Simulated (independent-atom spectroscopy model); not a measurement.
Calculated for a thin film: kinematic factor at the mean atomic weight, Rutherford cross section in the laboratory frame with L'Ecuyer screening, area = atoms × cross section. Energy loss, isotope splitting and nuclear resonances are left out, resolution is ideal, and atoms about as light as the ion give no peak. Conditions: 2 MeV ⁴He ions, scattering angle 150°.

Q: Which composition gives this spectrum?

```
energy (keV)  relative intensity
         467                 2.6
        1690               100.0
```

In this model the signal per atom, relative to the largest, is 0.0128 for the peak at 467, 1.00 for the peak at 1690.

A. YB₄
B. YB₆
C. YB₁₂
D. YB₂

A: D. Assignments: 467 B, 1690 Y. Intensity over signal per atom gives B 2.6/0.0128 ≈ 200, Y 100.0/1.00 ≈ 100, in the ratio 2 : 1.
